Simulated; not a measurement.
# AlGaN2: the cost of one run

Method: DFT LDA, scalar-relativistic, plane waves, PAW.

7 further runs of the same task are left out: 1 that didn't finish, 6 set aside as unsound or not needed.

**1. The starting structure**

It takes space group P3m1 (No. 156, trigonal). The conventional cell has a = 3.119 Å, b = 3.119 Å, c = 5.053 Å, α = 90.00°, β = 90.00°, γ = 120.00°. Al (site symmetry 3m) is surrounded by 4 N at 1.88 to 1.89 Å. Ga (site symmetry 3m) is surrounded by 4 N at 1.92 to 1.94 Å. N (site symmetry 3m) is surrounded by 3 Al at 1.89 Å and 1 Ga at 1.94 Å. N (site symmetry 3m) is surrounded by 1 Al at 1.88 Å and 3 Ga at 1.92 Å.

Coordinates:

```
CELL_PARAMETERS angstrom
3.11910 0.00000 0.00000
-1.55955 2.70122 0.00000
0.00000 0.00000 5.05305
ATOMIC_POSITIONS crystal
Al 0.00000 0.00000 0.99947
Ga 0.66667 0.33333 0.49716
N 0.66667 0.33333 0.11291
N 0.00000 0.00000 0.62686
```

It goes back to an entry of the Materials Project, which need not be the stable form.

It is the result of an earlier relaxation at this level (volume 10.64 Å³/atom; gap on the mesh: 3.09 eV).

**2. Plan of the line**

The energy is mapped over two normal modes frozen in (zone-centre modes of the cell shown, which folds in the wave vector (0, 1/2, 1/2) of the primitive cell).

The axes are (1) amplitude of mode 4 (176 cm⁻¹), largest displacement: 11 values from −0.117 Å; (2) amplitude of mode 5 (182 cm⁻¹), largest displacement: 11 values from −0.110 Å.

Nothing else is relaxed (the cell and all other modes fixed). Energies count from the relaxed high-symmetry cell. Points are written as (first, second).

The modes come from a phonon run on the reference cell, made beforehand.

Displacement patterns for an amplitude of 1 (Å):

```
atom      x1     y1     z1     x2      y2      z2
 Al1  -0.039  0.000  0.000  0.000   0.374   0.067
 Al2   0.039  0.000  0.000  0.000  -0.374  -0.067
 Ga3   1.000  0.000  0.000  0.000   0.056   0.998
 Ga4  -1.000  0.000  0.000  0.000  -0.056  -0.998
  N5   0.047  0.000  0.000  0.000  -0.025   0.633
  N6  -0.047  0.000  0.000  0.000   0.025  -0.633
  N7  -0.706  0.000  0.000  0.000   0.362  -0.073
  N8   0.706  0.000  0.000  0.000  -0.362   0.073
```

**3. The run at (−0.117 Å, −0.066 Å)**

The input, input.yaml:

```yaml
crystal:
  lattice:
    - [-3.1190998339, 0.0, 0.0]
    - [0.0, 5.4024393862, 0.0]
    - [1.5595499169, -2.7012196931, -5.053052909]
  atoms:
    - { symbol: Al, position: [-0.0007585263, -0.0038704772, 0.0014058682] }
    - { symbol: Al, position: [0.5012866083, 0.5043985592, -0.0003497042] }
    - { symbol: Ga, position: [0.2954520738, 0.9239252275, 0.5158825028] }
    - { symbol: Ga, position: [0.707389428, 0.4122496077, 0.4898005008] }
    - { symbol: "N", position: [0.4494409269, 0.1146567419, 0.895360474] }
    - { symbol: "N", position: [0.9376495496, 0.6057670679, 0.878820479] }
    - { symbol: "N", position: [0.159622291, 0.1816796675, 0.3721928429] }
    - { symbol: "N", position: [0.7135176387, 0.6914602623, 0.3740870165] }
basis:
  ecutwfc: 520.0
kpoints:
  mp_grid: { grid: [8, 8, 8] }
hamiltonian:
  xc: lda
scf:
  occupations: { method: gaussian, width: 0.05 }
output:
  forces: true
  stress: true
  eigenvalues: true
```

On the command line:

```console
$ dft run input.yaml --threads 2 --pin off --max-ram 4096MiB --backend cpu --events-out ev --progress --plain --runs-dir out
```

What time and memory should one allow on 2 threads of AMD EPYC 9R45 (Zen 5), shared host?

About 15 s, with a peak of 0.96 GiB.
